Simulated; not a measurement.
Write the native input for the program that does the following.

* Task: band structure
* Functional: HSE03
* Potentials or basis: built-in PAW
* Cutoff: 420 eV (not typed: the program's choice for these potentials)
* k mesh: 5 × 5 × 5
* Occupations: fermi-dirac, width 0.05 eV
* Spin: no spin polarisation
* Path: [["G", "X", "M", "G", "R", "X"], ["M", "R"]]
* Points for each segment of the path: 4

The system is AlIr.

```
Ir Al
1.0
     2.99455    0.00000    0.00000
     0.00000    2.99455    0.00000
     0.00000    0.00000    2.99455
Ir Al
1 1
Direct
  0.50000 0.50000 0.50000
  0.00000 0.00000 0.00000
```

The cell comes from a database or a generator and needn't be the stable form of this composition.

The input as run:

input

```
crystal:
  lattice:
    - [2.99455485, 0.0, 0.0]
    - [0.0, 2.99455485, 0.0]
    - [0.0, 0.0, 2.99455485]
  atoms:
    - { symbol: Ir, position: [0.5, 0.5, 0.5] }
    - { symbol: Al, position: [0.0, 0.0, 0.0] }
hamiltonian:
  xc: { exchange: pbe, correlation: pbe, exx: { coeff: 0.25, omega: 0.3 } }
  pseudopotentials: { kind: paw }
kpoints:
  mp_grid: { grid: [5, 5, 5] }
  band_path:
    path:
      - [[0.0, 0.0, 0.0], [0.0, 0.5, 0.0], [0.5, 0.5, 0.0], [0.0, 0.0, 0.0], [0.5, 0.5, 0.5], [0.0, 0.5, 0.0]]
      - [[0.5, 0.5, 0.0], [0.5, 0.5, 0.5]]
    npoints: 4
scf:
  occupations: { method: fermi_dirac, width: 0.05 }
  n_extra_bands: 6
output:
  forces: true
  stress: true
  eigenvalues: true
  fatbands: false
```

Results of the run:

```yaml
Pressure: -2.9 GPa
Band_gap_along_the_path: none (metal or under the smearing width)
```

Caveat: the k mesh is coarse (spacing up to 0.42 Å⁻¹), so the values aren't converged, least of all with exact exchange; spin-orbit coupling is left out, which moves the levels of the heavy elements; the PAW data sets come from PBE, with cores solved anew for the run's functional, which leaves a small shift of forces and pressure; the thresholds are loose for stress.

Wall time 29 s on 1 × NVIDIA H100 80GB HBM3 with 2 threads of AMD EPYC 7R13 Processor (Zen 3), on a shared host, peak memory 1.6 GiB.
